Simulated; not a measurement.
A relaxation computed with an electronic-structure code, from input to last step.

```yaml
crystal:
  lattice:
    - [3.407, 0.0, 0.0]
    - [0.0, 3.407, 0.0]
    - [0.0, 0.0, 3.407]
  atoms:
    - { symbol: "Y", position: [0.5, 0.5, 0.5] }
    - { symbol: Rh, position: [0.0, 0.0, 0.0] }
basis:
  ecutwfc: 420
kpoints:
  mp_grid: { grid: [12, 12, 12] }
hamiltonian:
  xc: pbe
scf:
  occupations: { method: gaussian, width: 0.1 }
output:
  forces: true
  stress: true
  eigenvalues: true
  write_density: true
  write_potential: true
  elf: true
  volumetric_format: npy
relax:
  adjacent_minimum: "off"
  f_tol: 0.005
  max_steps: 80
  cell: { stress_tol: 0.05 }
```

```bash
dft run input.yaml --threads 1 --pin off --max-ram 2560MiB --backend cpu --events-out ev --progress --plain --runs-dir out
```

The calculation used DFT PBE, scalar-relativistic, plane waves, PAW.

Of 5 frames 4 are shown, positions in Å and forces in eV/Å; the SCF threshold varies from step to step. Steps run on the plane waves of an earlier cell, with a Pulay correction in the pressure. The basis is chosen afresh for the last frame, the zero of the energies, and at times for earlier ones too; energy and pressure step there, also at an unchanged geometry. The mark taken_back stands on steps that the optimiser undid.

```xyz
2
Lattice="3.4070 0.0000 0.0000 0.0000 3.4070 0.0000 0.0000 0.0000 3.4070" Properties=species:S:1:pos:R:3:forces:R:3 pbc="T T T" step=1 free_energy_over_end_meV_per_atom=3.90 pressure_GPa=2.71
Y     1.7035    1.7035    1.7035    0.0000    0.0000    0.0000
Rh    0.0000    0.0000    0.0000    0.0000    0.0000    0.0000
2
Lattice="3.4739 0.0000 0.0000 0.0000 3.4739 0.0000 0.0000 0.0000 3.4739" Properties=species:S:1:pos:R:3:forces:R:3 pbc="T T T" step=2 free_energy_over_end_meV_per_atom=8.31 pressure_GPa=-3.51 taken_back
Y     1.7369    1.7369    1.7369    0.0000    0.0000    0.0000
Rh    0.0000    0.0000    0.0000    0.0000    0.0000    0.0000
2
Lattice="3.4355 0.0000 0.0000 0.0000 3.4355 0.0000 0.0000 0.0000 3.4355" Properties=species:S:1:pos:R:3:forces:R:3 pbc="T T T" step=3 free_energy_over_end_meV_per_atom=0.11 pressure_GPa=-0.15
Y     1.7177    1.7177    1.7177    0.0000    0.0000    0.0000
Rh    0.0000    0.0000    0.0000    0.0000    0.0000    0.0000
2
Lattice="3.4339 0.0000 0.0000 0.0000 3.4339 0.0000 0.0000 0.0000 3.4339" Properties=species:S:1:pos:R:3:forces:R:3 pbc="T T T" step=5 free_energy_over_end_meV_per_atom=0.00 pressure_GPa=0.00
Y     1.7170    1.7170    1.7170    0.0000    0.0000    0.0000
Rh    0.0000    0.0000    0.0000    0.0000    0.0000    0.0000
```